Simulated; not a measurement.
Space group Pn-3m:1 (No. 224). a = 5.617 Å, b = 5.617 Å, c = 5.617 Å, α = 90.00°, β = 90.00°, γ = 90.00°
```tsv
atom	site	symmetry	x	y	z
Zn	6d	-42.m	0.0000	0.5000	0.5000
P	4b	.-3m	0.2500	0.2500	0.2500
```

Equation of state of this Zn₃P₂ structure (not necessarily the ground state), with shape and atoms relaxed at each volume where symmetry leaves them free. It has no gap at any of these volumes. Method: DFT PBEsol, scalar-relativistic, plane waves, PAW.

Cutoff 420 eV; k points 6×6×6 on the computed 10-atom cell (Γ-centred); Gaussian smearing, width 0.10 eV; no spin polarisation.

| V (Å³/atom) | E − E(largest V) (meV/atom) | P (GPa) |
| --- | --- | --- |
| 16.660 | 3.60 | 5.80 |
| 17.192 | -10.26 | 2.64 |
| 17.723 | -14.48 | -0.01 |
| 18.255 | -10.62 | -2.23 |
| 18.787 | 0.00 | -4.11 |

Fit a third-order Birch–Murnaghan equation to E(V).

V0 = 17.72 Å³/atom, B0 = 81 GPa, B0' = 4.9.

Timing: 8 of the runs behind this (inputs of 10 atoms) took 2.8 to 14 s of wall time each (median 4.8 s), on 2 threads of AMD EPYC 9R45 (Zen 5) or Arm Neoverse V2. The hosts were shared with other jobs. The program was a development build.
